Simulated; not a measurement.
# Convergence test, HF

These are results of DFT PBEsol, scalar-relativistic, plane waves, PAW, not measurements.

```cif
data_structure
_symmetry_space_group_name_H-M 'P 1'
_symmetry_Int_Tables_number 1
_cell_length_a 2.7641
_cell_length_b 2.8083
_cell_length_c 5.0919
_cell_angle_alpha 90.980
_cell_angle_beta 89.703
_cell_angle_gamma 106.169
_cell_volume 37.96
loop_
_atom_site_label
_atom_site_type_symbol
_atom_site_fract_x
_atom_site_fract_y
_atom_site_fract_z
_atom_site_occupancy
H1 H 0.53138 0.37496 0.40857 1
H2 H 0.44506 0.53124 0.94778 1
F1 F 0.65487 0.17979 0.40056 1
F2 F 0.19822 0.69322 0.90747 1
```

```
plane-wave cutoff : 420 eV
occupation rule   : Gaussian smearing, 0.02 eV
spin treatment    : unpolarised
```

The atoms are held and the k-point mesh is swept. Energies are extrapolated to zero smearing and count from the reference run, 8×8×6. The cell was strained and its atoms displaced at random, so that forces don't vanish. The meshes are Γ-centred. Pressure is positive in compression.

**Question.** Tried: 1×1×1, 2×2×2, 4×4×2, 4×4×4, 6×6×4, 8×8×4, 8×8×6. From which k-point mesh on does the energy per atom stay within 100, 10 and 1 meV of the reference?

**Answer.** 2×2×2 for 100 meV, 4×4×2 for 10 meV, 4×4×2 for 1 meV. The reference itself isn't shown to be converged. At 4×4×2, where the energy is within 10 meV, force components already agree to within 0.005 eV/Å, where the largest force is 26.912 eV/Å.

```csv
mesh,ΔE (meV/atom),P (GPa),largest change of a force component (eV/Å),gap on mesh (eV),irreducible points
1×1×1,1050,49.61,3.169,6.584,1
2×2×2,57.6,29.47,0.365,7.198,8
4×4×2,0.40,27.51,0.005,7.284,20
4×4×4,0.25,27.51,0.005,7.284,36
6×6×4,-0.01,27.49,0.000,7.285,76
8×8×4,0.02,27.49,0.000,7.285,132
8×8×6,0.00,27.49,0.000,7.285,196
```

Time and hardware: 7 timed runs behind this (PBEsol single point; inputs of 4 atoms) needed 0.29 to 3.8 s of wall time each (median 0.86 s), on 2 threads (processor not recorded). The program was a development build.
